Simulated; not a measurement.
Field gradients against strain in SrGaSnH

```xyz
4
Lattice="4.4829 0.0000 0.0000 -2.2415 3.8823 0.0000 0.0000 0.0000 5.1912" Properties=species:S:1:pos:R:3 pbc="T T T"
Sr    0.0000    0.0000    0.0000
Ga    2.2415    1.2941    3.1178
Sn    0.0000    2.5882    2.3469
H     2.2415    1.2941    4.8621
```

Atom numbers follow the list: Sr1, Ga2, Sn3, H4.

Conventional cell: a = 4.483 Å, b = 4.483 Å, c = 5.191 Å, α = 90.00°, β = 90.00°, γ = 120.00°. Sr (atom 1) has 3 H at 2.61 Å as nearest neighbours. Around Ga (atom 2) lie 1 H at 1.74 Å. Sn (atom 3) has 3 Ga at 2.70 Å as nearest neighbours. H (atom 4) is surrounded by 1 Ga at 1.74 Å.

The cell comes from COD entry 4124022, which wasn't checked; take it as a given geometry.

Computed with an electronic-structure code, DFT, LDA, all-electron PAW with datasets made for the crystal, scalar-relativistic.

Settings: a Γ-centred 7×7×5 k mesh, Fermi–Dirac smearing of 0.03 eV, cutoff 360 eV (chosen by the program for this cell), no spin polarisation.

The cell is scaled evenly. Fractional coordinates are held (clamped ions).

The columns are Cartesian components of the electric field gradient at the nuclei, in 10²¹ V/m².

Spin–orbit coupling is left out, which moves gradients at and beside heavy atoms by some per cent and at worst by a factor of two.

Only quantities that a quadratic follows smoothly over the whole series are listed; rougher ones are left out.

```csv
ln(V/Vcell),Vzz at Sr1,Vzz at Ga2
-0.0408,2.77,3.23
-0.0101,2.64,3.14
0.0000,2.60,3.11
0.0100,2.56,3.08
```

(1) Fit the series and give the gradient–strain slopes.

(2) One run, at ln(V/Vcell) = -0.0202, is withheld. Predict its row.

## Answers

(1) Least-squares fits y = p0 + p1 x + p2 x² to the rows give Vzz at Sr1: p1 = -3.99, p2 = 4.7; Vzz at Ga2: p1 = -2.99, p2 = -1.1. The slopes p1 are in 10²¹ V/m² per unit strain, for clamped ions.

(2) The fits give 2.68, 3.17; the run gave 2.68, 3.17.

Run times: 5 timed runs behind this (inputs of 4 atoms) took 13 to 30 s of wall time each (median 28 s), on one thread of Arm Neoverse V1 or Intel Xeon 6975P-C (Granite Rapids). Launch command: `dft run input.yaml --threads 1 --pin off --max-ram 4096MiB --backend cpu --events-out ev --progress --plain --runs-dir out`. The hosts were shared, and the program was a development build.
